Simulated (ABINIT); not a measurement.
# AlGaN2 (P3m1) in ABINIT: relaxation of cell and atoms with PBEsol

Aim: the relaxation of cell and atoms of AlGaN2 with PBEsol.

Program: ABINIT 10.8.3 (patched build). These are calculated values, not measurements. Logs are shortened: lines on timing, memory, paths and dates and some standing lists are left out, and cuts for length are marked. The log counts tension as positive stress, the text compression.

**1. Starting point**

It takes space group P3m1 (No. 156, trigonal). Conventional cell: a = 3.145 Å, b = 3.145 Å, c = 5.097 Å, α = 90.00°, β = 90.00°, γ = 120.00°. Ga (site symmetry 3m) has 4 N at 1.93 to 1.96 Å as nearest neighbours. Al (site symmetry 3m) is surrounded by 4 N at 1.89 to 1.90 Å. N (site symmetry 3m) has 1 Al at 1.89 Å and 3 Ga at 1.93 Å as nearest neighbours. N (site symmetry 3m) has 3 Al at 1.90 Å and 1 Ga at 1.96 Å as nearest neighbours.

The cell comes from a database or a generator and needn't be the stable form of this composition.

**2. Relaxation of cell and atoms, PBEsol**

Input file run.abi:

```
# Pseudopotentials
pp_dirpath "./"
pseudos "Ga.GGA_PBE-JTH.xml, Al.GGA_PBE-JTH.xml, N.GGA_PBE-JTH.xml"

# Structure
acell 5.9437227819 5.9437227817 9.631733236
rprim
     1.0000000000     0.0000000000     0.0000000000
    -0.5000000000     0.8660254038     0.0000000000
     0.0000000000     0.0000000000     1.0000000000
ntypat 3
znucl 31 13 7
natom 4
typat 1 2 3 3
xred
     0.6666666667     0.3333333333     0.4971742100
     0.0000000000     0.0000000000     0.9992637700
     0.0000000000     0.0000000000     0.6281583900
     0.6666666667     0.3333333333     0.1118036400
chkprim 0
chksymtnons 0
tolsym 1.0e-6

# Plane-wave basis
ecut 26.0
pawecutdg 48.0
pawxcdev 0

# k points
kptopt 1
ngkpt 8 8 4
nshiftk 1
shiftk 0.0 0.0 0.0

# Exchange and correlation
ixc -116133

# Bands and occupations
nband 17
occopt 3
tsmear 0.05 eV

# SCF cycle
nstep 100
tolvrs 1.0e-9

# Output
iomode 3
prtwf 0
prtden 0
prteig 0
prtebands 0
enunit 2

# Relaxation
ionmov 2
ntime 60
tolmxf 5.0e-5
optcell 2
dilatmx 1.08
ecutsm 0.5
```

Potentials or basis: JTH PAW PBE v2.0.

Command:

```console
$ abinit run.abi > log 2>&1
```

run.abo:

```text
.Version 10.8.3 of ABINIT
 Symmetries : space group P3 m 1 (#156); Bravais hP (primitive hexag.)
================================================================================
 Values of the parameters that define the memory need of the present run
     intxc =       0    ionmov =       2      iscf =      17    lmnmax =      18
     lnmax =       6     mgfft =      48  mpssoang =       3    mqgrid =    3245
     natom =       4  nloc_mem =       2    nspden =       1   nspinor =       1
    nsppol =       1      nsym =       6    n1xccc =       1    ntypat =       3
    occopt =       3   xclevel =       2
       mpw =        2382          nfft =       43200          nkpt =          35
 PAW method is used; the additional fine FFT grid is defined by:
   mgfftf=        72    nfftf =    145800
================================================================================
================================================================================

--------------------------------------------------------------------------------
------------- Echo of variables that govern the present computation ------------
--------------------------------------------------------------------------------
 -outvars: echo values of preprocessed input variables --------
            acell      5.9437227819E+00  5.9437227817E+00  9.6317332360E+00 Bohr
              amu      6.97230000E+01  2.69815390E+01  1.40067400E+01
          chkprim           0
      chksymtnons           0
          dilatmx      1.08000000E+00
             ecut      2.60000000E+01 Hartree
           ecutsm      5.00000000E-01 Hartree
           enunit           2
           ionmov           2
              ixc     -116133
         kptrlatt        8    0    0      0    8    0      0    0    4
          kptrlen      3.85269329E+01
            natom           4
            nband          17
            ngfft          30      30      48
          ngfftdg          45      45      72
             nkpt          35
            nstep         100
             nsym           6
            ntime          60
           ntypat           3
           occopt           3
          optcell           2
        pawecutdg      4.80000000E+01 Hartree
         pawxcdev           0
           prtden           0
        prtebands           0
           prteig           0
            prtwf           0
            rprim      1.0000000000E+00  0.0000000000E+00  0.0000000000E+00
                      -5.0000000000E-01  8.6602540380E-01  0.0000000000E+00
                       0.0000000000E+00  0.0000000000E+00  1.0000000000E+00
          spgroup         156
           tolsym      1.00000000E-06
           tolvrs      1.00000000E-09
[... 921 lines left out ...]
 Eigenvalues (hartree) for nkpt=  35  k points:
 kpt#   1, nband= 17, wtk=  0.00391, kpt=  0.0000  0.0000  0.0000 (reduced coord)
  -0.33985   -0.29189   -0.24710   -0.24710   -0.23713   -0.23713   -0.20862   -0.00956
   0.19400    0.19400    0.23061    0.23458    0.23458    0.33648    0.43285    0.58681
   0.61643
      occupation numbers for kpt#   1
   2.00000    2.00000    2.00000    2.00000    2.00000    2.00000    2.00000    2.00000
   2.00000    2.00000    2.00000    2.00000    2.00000    0.00000    0.00000    0.00000
   0.00000
 prteigrs : prtvol=0 or 1, do not print more k-points.

 Fermi (or HOMO) energy (eV) =   7.84423   Average Vxc (eV)= -10.88144
 Eigenvalues (   eV  ) for nkpt=  35  k points:
 kpt#   1, nband= 17, wtk=  0.00391, kpt=  0.0000  0.0000  0.0000 (reduced coord)
  -9.24789   -7.94282   -6.72401   -6.72401   -6.45272   -6.45272   -5.67686   -0.26014
   5.27902    5.27902    6.27517    6.38320    6.38320    9.15597   11.77849   15.96793
  16.77393
 prteigrs : prtvol=0 or 1, do not print more k-points.

--- !EnergyTerms
iteration_state     : {dtset: 1, itime: 7, icycle: 1, }
comment             : Components of total free energy in Hartree
kinetic             :  1.78393527895366E+01
hartree             :  3.30753954946935E+01
xc                  : -8.12065975525313E+00
Ewald energy        : -6.18510721880623E+01
psp_core            :  2.29431194582935E+00
local_psp           : -8.74210051949176E+01
PAW spherical_terms :  2.89062527780490E+00
internal            : -1.01293051630369E+02
'-kT*entropy'       :  4.05123875326482E-16
total_energy        : -1.01293051630369E+02
total_energy_eV     : -2.75632435194806E+03
...

--- !EnergyTermsDC
iteration_state     : {dtset: 1, itime: 7, icycle: 1, }
comment             : '"Double-counting" decomposition of free energy'
band_energy         : -1.94917195459512E+00
Ewald energy        : -6.18510721880623E+01
psp_core            :  2.29431194582935E+00
xc_dc               : -3.15694669208254E+01
PAW spherical_terms : -8.21765029724975E+00
internal            : -1.01293049414903E+02
'-kT*entropy'       :  4.05123875326482E-16
total_energy_dc     : -1.01293049414903E+02
total_energy_dc_eV  : -2.75632429166217E+03
...

--- !EnergyTermsWithPAWCore
iteration_state     : {dtset: 1, itime: 7, icycle: 1, }
comment             : 'Components of total free energy, including PAW core contributions'
Total energy        : -2.29419128037964E+03
Total energy DC     : -2.29419127816417E+03
Total energy (eV)   : -6.24281250525720E+04
Total energy DC (eV): -6.24281249922861E+04
...

 rms coord change=  4.2520E-04   atom, delta coord (reduced):
     1        0.000000000000      0.000000000000     -0.000036134718
     2        0.000000000000      0.000000000000      0.000268472080
     3        0.000000000000      0.000000000000     -0.001133307726
     4        0.000000000000      0.000000000000      0.000900970364

 Cartesian components of stress tensor (hartree/bohr^3)
  sigma(1 1)= -2.27477520E-07  sigma(3 2)=  0.00000000E+00
  sigma(2 2)= -2.27477277E-07  sigma(3 1)=  0.00000000E+00
  sigma(3 3)=  6.27712678E-08  sigma(2 1)= -1.50389143E-13

-Cartesian components of stress tensor (GPa)         [Pressure=  3.8461E-03 GPa]
- sigma(1 1)= -6.69261970E-03  sigma(3 2)=  0.00000000E+00
- sigma(2 2)= -6.69261256E-03  sigma(3 1)=  0.00000000E+00
- sigma(3 3)=  1.84679446E-03  sigma(2 1)= -4.42460133E-09

== END DATASET(S) ==============================================================
================================================================================

 -outvars: echo values of variables after computation  --------
            acell      5.9556636917E+00  5.9556636916E+00  9.6481302523E+00 Bohr
           etotal     -1.0129304941E+02
            fcart      4.6341793234E-28 -9.5928065353E-28  3.9921848946E-05
                       5.6514381993E-29  3.7196596769E-28 -1.0931415355E-05
                      -7.9120134790E-29 -1.9577156193E-29 -1.1559298384E-05
                      -4.4081217954E-28  6.0689184203E-28 -1.7431135207E-05
            rprim      1.0000000000E+00  0.0000000000E+00  0.0000000000E+00
                      -4.9999999999E-01  8.6602540379E-01  0.0000000000E+00
                       0.0000000000E+00  0.0000000000E+00  1.0000000000E+00
           strten     -2.2747752010E-07 -2.2747727733E-07  6.2771267821E-08
                       0.0000000000E+00  0.0000000000E+00 -1.5038914259E-13
           xangst      1.5758007498E+00  9.0978898690E-01  2.5381735681E+00
                       1.5758008800E-10 -9.0978906227E-11  5.1031824827E+00
                       1.5758008800E-10 -9.0978906227E-11  3.2013208593E+00
                       1.5758007498E+00  9.0978898690E-01  5.7542135123E-01
             xred      6.6666666670E-01  3.3333333330E-01  4.9713807528E-01
                       3.3333336091E-11 -3.3333336091E-11  9.9953224208E-01
                       3.3333336091E-11 -3.3333336091E-11  6.2702508227E-01
                       6.6666666670E-01  3.3333333330E-01  1.1270461036E-01
 Calculation completed.
```

Wall time 3.7 min (1 thread of Intel Xeon 6975P-C (Granite Rapids), shared host); peak memory 0.17 GiB.

Results:

```
Free energy                                           : -2756.3243 eV
Relaxed volume                                        : 10.98 Å³/atom
Relaxed cell                                          : a = 3.152 Å, b = 3.152 Å, c = 5.106 Å, α = 90.00°, β = 90.00°, γ = 120.00°
Space group after relaxing (to 0.05 Å)                : P3m1 (No. 156)
Energy gained by relaxing                             : 0.4 meV/atom
Ionic steps                                           : 7
Pressure after relaxing                               : 0.0 GPa
Band gap on the k mesh                                : 2.77 eV, direct
Valence electrons inside the program's atomic spheres : Ga 11.21; Al 0.88; N 2.57, 2.59
```

Forces in eV/Å, atoms in the order of the input:
```
Ga   0.000  0.000  0.002
Al   0.000  0.000 -0.001
N    0.000  0.000 -0.001
N    0.000  0.000 -0.001
```

The path:
| step | energy change (eV) | largest force (eV/Å) | pressure (GPa) | volume (Å³) |
| --- | --- | --- | --- | --- |
| 1 | 0.0000 | 0.1470 | 1.13 | 43.67 |
| 2 | -0.0011 | 0.1059 | 0.45 | 43.82 |
| 3 | -0.0015 | 0.0487 | -0.12 | 43.95 |
| 4 | -0.0015 | 0.0278 | -0.13 | 43.95 |
| 5 | -0.0016 | 0.0041 | -0.03 | 43.93 |
| 6 | -0.0016 | 0.0031 | 0.00 | 43.92 |
| 7 | -0.0016 | 0.0021 | 0.00 | 43.92 |

Final structure:
```yaml
crystal:
  lattice:
    - [3.15160, 0.00000, 0.00000]
    - [-1.57580, 2.72937, 0.00000]
    - [0.00000, 0.00000, 5.10557]
  atoms:
    - { symbol: Ga, position: [0.66667, 0.33333, 0.49714] }
    - { symbol: Al, position: [0.00000, 0.00000, 0.99953] }
    - { symbol: N, position: [0.00000, 0.00000, 0.62703] }
    - { symbol: N, position: [0.66667, 0.33333, 0.11270] }
```

Levels at points of the mesh, in eV from the valence-band top:
| k point | band 9 | band 10 | band 11 | band 12 | band 13 | band 14 | band 15 | band 16 | band 17 |
| --- | --- | --- | --- | --- | --- | --- | --- | --- | --- |
| (0.00, 0.00, 0.00) | -1.10 | -1.10 | -0.11 | 0.00 | 0.00 | 2.77 | 5.40 | 9.58 | 10.39 |
| (0.50, 0.00, 0.00) | -4.68 | -3.88 | -2.47 | -2.11 | -0.87 | 5.08 | 5.73 | 6.68 | 9.60 |
| (0.00, 0.00, 0.50) | -3.11 | -0.90 | -0.90 | -0.22 | -0.22 | 4.80 | 5.53 | 8.87 | 9.43 |
| (0.50, 0.00, 0.50) | -5.75 | -1.95 | -1.86 | -1.64 | -1.44 | 4.39 | 4.95 | 7.67 | 8.88 |

Caveat: the PAW data sets were made with another functional, which shifts forces and pressure a little. As with any semilocal functional, this PBEsol gap is likely too small.
